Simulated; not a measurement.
NiO2:

```
Ni O
1.0
     1.40213    0.80952    6.97429
    -1.40213    0.80952    6.97429
     0.00000   -1.61904    6.97429
Ni O
1 2
Direct
  0.00000 0.00000 0.00000
  0.37879 0.37879 0.37879
  0.62121 0.62121 0.62121
```

The cell comes from a database or a generator and needn't be the stable form of this composition.

Base run:

```yaml
Program: an electronic-structure code
Functional: PBEsol
Potentials_or_basis: all-electron LAPW, scalar-relativistic
Cutoff: 439 eV (chosen from the basis error)
Basis_error_allowed: 0.002 eV/atom
k_mesh: 11 × 11 × 11
Occupations: fermi-dirac, width 0.05 eV
Spin: collinear spin, ferromagnetic start
Starting_moments: "[1.0, 0.0, 0.0] μB"
```

Its results: band gap on the k mesh 1.26 eV, indirect (least direct gap 1.52 eV); pressure -3.8 GPa; net moment 0.00 μB per cell; largest force 0.504 eV/Å.

Q: The run is repeated on the same cell with these changes: functional from PBEsol to LDA. What comes out?

A: Band gap on the k mesh 1.21 eV, indirect (least direct gap 1.47 eV); pressure -7.7 GPa; net moment 0.00 μB per cell; largest force 0.958 eV/Å.

LDA binds more tightly than PBEsol, so the same cell stands under less pressure.

Caveats: the starting moments weren't kept.

Wall-clock times with 3 atoms in the input: LDA band structure, 42 s; PBEsol band structure, 43 s. They ran on 4 threads of Arm Neoverse V2. Launch command: `dft run input.yaml --threads 4 --pin off --max-ram 12288MiB --backend cpu --events-out ev --progress --plain --runs-dir out`. Each time covers all that its run computed. The hosts were shared, and the program was a development build.
